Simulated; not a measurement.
# GdPd3 (Pm-3m): a series of runs

One crystal, GdPd3, is run at these levels: PBE; tasks: single point.

Program: an electronic-structure code. These are calculated values, not measurements. Logs are shortened: lines on timing, memory, paths and dates and some standing lists are left out, and cuts for length are marked.

**1. The crystal as given**

Symmetry: Pm-3m, No. 221, cubic system. The conventional cell has a = 4.080 Å, b = 4.080 Å, c = 4.080 Å, α = 90.00°, β = 90.00°, γ = 90.00°. Gd (site symmetry m-3m) has 12 Pd at 2.88 Å as nearest neighbours. Around Pd (site symmetry 4/mmm) lie 4 Gd at 2.88 Å and 8 Pd at 2.88 Å.

**2. Single point, PBE, collinear spin, ferromagnetic start**

Input file input.yaml:

```yaml
crystal:
  lattice:
    - [4.08, 0.0, 0.0]
    - [0.0, 4.08, 0.0]
    - [0.0, 0.0, 4.08]
  atoms:
    - { symbol: Gd, position: [0.0, 0.0, 0.0], spin: 7.0 }
    - { symbol: Pd, position: [0.5, 0.5, 0.0] }
    - { symbol: Pd, position: [0.5, 0.0, 0.5] }
    - { symbol: Pd, position: [0.0, 0.5, 0.5] }
hamiltonian:
  xc: pbe
  pseudopotentials: { kind: paw }
magnetization:
  spin_polarized: true
kpoints:
  mp_grid: { grid: [7, 7, 7] }
scf:
  occupations: { method: gaussian, width: 0.02 }
output:
  forces: true
  stress: true
  eigenvalues: true
```

Potentials or basis: built-in PAW.

The run is started by

```console
> dft run input.yaml --threads 2 --pin off --max-ram 5632MiB --backend cpu --events-out ev --progress --plain --runs-dir out
```

Output:

```text
Warning: RAYON_NUM_THREADS=2 ignored (pool sized by the plan → 2); use --threads N
Engine: dft, x86_64-unknown-linux-gnu
Pseudopotentials: kind: paw
Pseudopotential: Gd, paw, valence charge 18, recommended cutoff 420 eV (normal), Gd.paw
Pseudopotential: Pd, paw, valence charge 18, recommended cutoff 420 eV (normal), Pd.paw
Functional definition: PBE
  parameter kappa = 0.804
  parameter beta = 0.06672455060314922
  exchange = pbe_x(kappa = kappa, mu = beta*pi^2/3)
  correlation = pbe_c(beta = beta)
Crystal: 4 atoms, lattice volume = 67.917 Å³
Basis set: ecut = 420 eV, 1357 PW (Γ), exchange–correlation on 60×60×60 points (8 copies of the dense FFT grid, shifted against one another)
Bands: 48, of which v1, the nominal top of the filled ones, is band 36 counted from 1 (35 counted from 0)
Symmetry: 48 space group operations
Space group: Pm-3m (ITA 221), of the structure as read, at distance tolerance 4.1e-5 Å
Magnetic group: BNS 221.92 (UNI 1594), of the structure as read, at distance tolerance 4.1e-5 Å
k-points: 20 of 343
Non-local potential: Gd, projectors of the file, l = 0: 3, l = 1: 2, l = 2: 2, l = 3: 3
Non-local potential: Pd, projectors of the file, l = 0: 2, l = 1: 2, l = 2: 2, l = 3: 1
PAW form: soft (Blöchl's): semilocal exchange-correlation on the pseudo side does not see the compensation charge
PAW one-centre angular grid: Gd, 590 points (default); XC on 64 Gauss nodes
PAW one-centre angular grid: Pd, 590 points (default); XC on 64 Gauss nodes
Initial density: superposition of atomic densities (chi_scale 0.1, normalization cell, long waves kept (reshape's long-wave potential 0.00 eV rms))
Starting moments: Σ|m| = 7 μB on 1 of 4 sites
Initial wavefunctions: pseudopotential atomic-orbital guess
Functional: x = pbe(κ = 0.804, μ = 0.2195149727645171), c = pbe(β = 0.06672455060314922)
SCF iter   1: F=—  HF=-30271.053897 eV  |F-HF|=—  |Δ(HF+E_count)|=         —  Δρ=1.72e-1 (↑1.72e-1 ↓1.70e-1)  dr2=1.34e2  dr2_m=2.06e-2  M=7.080 μB ∫|m|=7.143 μB  β_m=0.30  ethr=3.10e-3  ⟨swp⟩=5.8  Hψ=6529  notcnv=0
Mixer restart at iter 1: flushing history
preconditioner: auto → Kerker (q_TF=auto, 2.755 Å⁻¹)  [metal: Δε(μ)=0.020 eV  Ē_g=8.567 eV  σ=0.020 eV  W_gap=0.48  n_scr=26 (ndim 8)  ℏωp=30.6 eV  f_vac=0.000  D(μ)=3.04/eV (n_scr^D=26)]
spin=Collinear: Kerker preconditioning applied to the charge; magnetization (m = ρ↑ − ρ↓) channel mixes plain (no charge-response kernel on spin).
SCF iter   2: F=—  HF=-30255.265124 eV  |F-HF|=—  |Δ(HF+E_count)|=    1.58e1  Δρ=4.82e-2 (↑4.45e-2 ↓4.82e-2)  dr2=1.00e1  dr2_m=3.25e-2  M=7.035 μB ∫|m|=7.035 μB  β_m=0.35  ethr=3.10e-3  ⟨swp⟩=3.7  Hψ=4462  notcnv=0  defer=118
SCF iter   3: F=—  HF=-30253.783661 eV  |F-HF|=—  |Δ(HF+E_count)|=    1.48e0  Δρ=2.02e-2 (↑1.85e-2 ↓2.02e-2)  dr2=8.03e-1  dr2_m=4.91e-2  M=7.003 μB ∫|m|=7.004 μB  β_m=0.45  ethr=3.10e-3  ⟨swp⟩=2.3  Hψ=3365  notcnv=0  defer=124
SCF iter   4: F=—  HF=-30253.825225 eV  |F-HF|=—  |Δ(HF+E_count)|=   4.16e-2  Δρ=1.30e-2 (↑8.47e-3 ↓1.30e-2)  dr2=1.72e-1  dr2_m=2.87e-2  M=6.991 μB ∫|m|=6.999 μB  β_m=0.64  ethr=1.11e-3  ⟨swp⟩=2.2  Hψ=2841  notcnv=0  defer=121
SCF iter   5: F=—  HF=-30254.049701 eV  |F-HF|=—  |Δ(HF+E_count)|=   2.24e-1  Δρ=7.71e-3 (↑1.85e-3 ↓7.71e-3)  dr2=6.24e-2  dr2_m=8.35e-3  M=7.051 μB ∫|m|=7.052 μB  β_m=0.82  ethr=2.38e-4  ⟨swp⟩=2.7  Hψ=3746  notcnv=0  defer=122
SCF iter   6: F=—  HF=-30254.083897 eV  |F-HF|=—  |Δ(HF+E_count)|=   3.42e-2  Δρ=1.87e-3 (↑1.27e-3 ↓1.87e-3)  dr2=7.13e-3  dr2_m=6.17e-4  M=7.055 μB ∫|m|=7.070 μB  β_m=0.81  ethr=8.66e-5  ⟨swp⟩=2.9  Hψ=3396  notcnv=0  defer=122
SCF iter   7: F=—  HF=-30254.084570 eV  |F-HF|=—  |Δ(HF+E_count)|=   6.72e-4  Δρ=6.85e-4 (↑4.61e-4 ↓6.85e-4)  dr2=1.82e-3  dr2_m=2.83e-5  M=7.055 μB ∫|m|=7.065 μB  β_m=0.90  ethr=9.90e-6  ⟨swp⟩=2.0  Hψ=3026  notcnv=0  defer=121
SCF iter   8: F=—  HF=-30254.084235 eV  |F-HF|=—  |Δ(HF+E_count)|=   3.35e-4  Δρ=2.41e-4 (↑2.41e-4 ↓2.02e-4)  dr2=1.69e-4  dr2_m=1.55e-6  M=7.055 μB ∫|m|=7.065 μB  β_m=0.95  ethr=2.52e-6  ⟨swp⟩=2.0  Hψ=2917  notcnv=0  defer=121
SCF iter   9: F=—  HF=-30254.084184 eV  |F-HF|=—  |Δ(HF+E_count)|=   5.07e-5  Δρ=5.49e-5 (↑4.91e-5 ↓5.49e-5)  dr2=8.85e-6  dr2_m=2.00e-7  M=7.055 μB ∫|m|=7.064 μB  β_m=0.98  ethr=2.35e-7  ⟨swp⟩=2.4  Hψ=2721  notcnv=0  defer=121
SCF iter  10: F=—  HF=-30254.084181 eV  |F-HF|=—  |Δ(HF+E_count)|=   3.03e-6  Δρ=1.45e-5 (↑1.22e-5 ↓1.45e-5)  dr2=5.04e-7  dr2_m=2.35e-8  M=7.055 μB ∫|m|=7.065 μB  β_m=0.99  ethr=1.23e-8  ⟨swp⟩=2.0  Hψ=2932  notcnv=0  defer=121
SCF iter  11: F=—  HF=-30254.084181 eV  |F-HF|=—  |Δ(HF+E_count)|=   4.65e-8  Δρ=8.11e-6 (↑8.11e-6 ↓7.18e-6)  dr2=1.37e-7  dr2_m=2.46e-9  M=7.055 μB ∫|m|=7.064 μB  β_m=0.89  ethr=7.00e-10  ⟨swp⟩=2.0  Hψ=3129  notcnv=0  defer=121
SCF iter  12: F=-30254.084181 eV  HF=-30254.084181 eV  |F-HF|=1.55e-8  |Δ(HF+E_count)|=   5.66e-9  Δρ=4.35e-6 (↑1.30e-6 ↓4.35e-6)  dr2=2.52e-8  dr2_m=2.76e-9  M=7.055 μB ∫|m|=7.064 μB  ethr=1.39e-10  ⟨swp⟩=10.4  Hψ=8258  notcnv=0
SCF 1 converged in 12 iterations: F = -30254.084181 eV  dr2 = 2.52e-8
SCF converged after 12 iterations
Magnetization: 7.0554 μB (39.5277 up, 32.4723 down)
Absolute magnetization: 7.0670 μB (∫|ρ↑−ρ↓|, with the PAW one-centre terms)
Spin contamination: 0.0146 ħ² per cell (⟨S²⟩ above its minimum at these occupations)
Per-site moments (μB) at R_I (Å): [(6.9255843406209285, 1.1900607127369596), (0.008574675875629389, 1.1900607127369596), (0.008574675875630175, 1.1900607127369596), (0.00857467587562989, 1.1900607127369596)]
Free energy (F): -30254.084181 eV
Harris-Foulkes:  -30254.084181 eV  (|F-HF|=1.55e-8)
Internal energy: -30254.083552 eV  (E = F + TS)
E sigma→0 (E₀):  -30254.083867 eV
Entropy (-TS):   -0.000629 eV (-0.157 meV/atom)
Fermi energy:    18.977611 eV
--- Per-component energies (eV) ---
  E_band       = -354.951947
  E_kinetic    = 1956.146494
  E_local      = -7176.470319  (includes V_loc(G=0)·N_el)
  E_nonlocal   = 940.110554
  E_hartree    = 2957.832419
  E_xc         = -743.787086
  E_vxc        = -893.768194  (∫ρ·V_xc dr)
  E_paw        = -17702.325064  (= ΣΔE_a)
  E_vpaw       = -1096.637562  (= ΣTr[D̂ρ^β])
  E_aug_tail   = 0.000555  (compensation charges beyond the density's cutoff)
  E_ewald      = -10485.591104
  E_smearing   = -0.000629  (= −TS)
  E_closure    = 0.000000  (closes the sum)
  Σ components = -30254.084181   (vs F -30254.084181, Δ=0.00e0)
--- Forces (eV/Å), atoms counted from 1 ---
  atom   1  Gd    -0.00000000    -0.00000000    -0.00000000
  atom   2  Pd     0.00000000    -0.00000000     0.00000000
  atom   3  Pd     0.00000000    -0.00000000    -0.00000000
  atom   4  Pd     0.00000000     0.00000000    -0.00000000
  max |Σ_I F_I| component: 1.62e-28 eV/Å
--- Stress (GPa, compression-positive) ---
        6.812929       0.000000       0.000000
       -0.000000       6.812929       0.000000
        0.000000       0.000000       6.812929
  P = ⅓ Tr σ = 6.8129 GPa (68.129 kbar)
--- Band table (eV; the first three rows and the last of 40) ---
  k-point 0 ↑: bands = ["-65.0573", "-65.0285", "-65.0285", "-30.8867", "-30.8867", "-30.8867", "-30.8263", "-30.8263", "-30.8263", "-30.6467", "-30.6467", "-30.6467", "-25.2250", "-2.6980", "-2.6980", "-2.6980", "12.5647", "13.9540", "13.9540", "14.3838", "14.4672", "14.4672", "14.4672", "15.2713", "15.2713", "15.2713", "15.2832", "15.2832", "15.2832", "15.2926", "16.5353", "16.5353", "16.5353", "17.8362", "17.8362", "18.3481", "18.8121", "18.8121", "18.8121", "22.4856", "22.4856", "22.7494", "22.7494", "22.7494", "25.0292", "25.0292", "25.0292", "29.7756"]
  k-point 1 ↑: bands = ["-65.0560", "-65.0298", "-65.0285", "-30.8827", "-30.8827", "-30.8820", "-30.8276", "-30.8276", "-30.8267", "-30.6529", "-30.6493", "-30.6493", "-25.2226", "-2.7337", "-2.7017", "-2.7017", "12.8273", "14.0955", "14.1111", "14.5036", "14.5275", "14.6019", "14.6019", "15.2575", "15.2575", "15.2649", "15.2927", "15.2927", "15.3012", "15.3075", "16.4397", "16.6387", "16.6387", "17.7208", "17.8632", "18.2234", "18.4399", "18.4399", "18.8125", "21.0841", "22.3390", "22.4684", "22.4684", "23.3961", "24.9658", "25.3610", "25.3610", "28.7230"]
  k-point 2 ↑: bands = ["-65.0526", "-65.0332", "-65.0285", "-30.8724", "-30.8724", "-30.8703", "-30.8317", "-30.8317", "-30.8274", "-30.6678", "-30.6555", "-30.6555", "-25.2171", "-2.8127", "-2.7101", "-2.7101", "13.5427", "14.4196", "14.5292", "14.6764", "14.7902", "14.9466", "14.9466", "15.2328", "15.2328", "15.2478", "15.3640", "15.3640", "15.3701", "15.3815", "16.1822", "16.8690", "16.8690", "17.4342", "17.6448", "17.6448", "17.8236", "17.9745", "18.8134", "19.2861", "21.7147", "21.7147", "21.9911", "23.4781", "24.8333", "26.4368", "26.4368", "27.6526"]
  k-point 19 ↓: bands = ["-65.0358", "-65.0344", "-65.0344", "-30.9089", "-30.9075", "-30.9075", "-30.8126", "-30.7690", "-30.7690", "-30.7680", "-30.6113", "-30.6113", "-22.1631", "-0.6459", "-0.6344", "-0.6344", "14.3262", "14.3933", "14.3933", "14.7707", "15.9960", "15.9960", "16.1311", "16.6235", "16.7623", "16.7623", "16.8959", "16.8959", "18.2068", "18.2068", "18.4941", "18.7450", "20.2615", "20.3692", "20.3692", "20.4679", "20.4846", "20.4846", "20.6852", "21.1814", "21.4861", "21.4861", "21.8993", "21.8993", "22.7466", "25.8424", "25.8424", "29.7902"]
```

It took 6.1 s on 2 threads of Intel Xeon Platinum 8375C at 2.90GHz (Ice Lake), shared host; peak memory 0.54 GiB.

What came out:

```
Free energy            : -30254.0842 eV
Pressure               : 6.8 GPa
Band gap on the k mesh : none (metal or under the smearing width)
Net moment             : 7.06 μB per cell
Absolute moment        : 7.07 μB per cell
Site moments           : Gd +6.93; Pd +0.01 μB
```

Caveat: spin-orbit coupling is left out, which moves the levels of the heavy elements; without U or exact exchange the f levels are misplaced, which can shift volumes.

(Continued in part 2 of 3.)
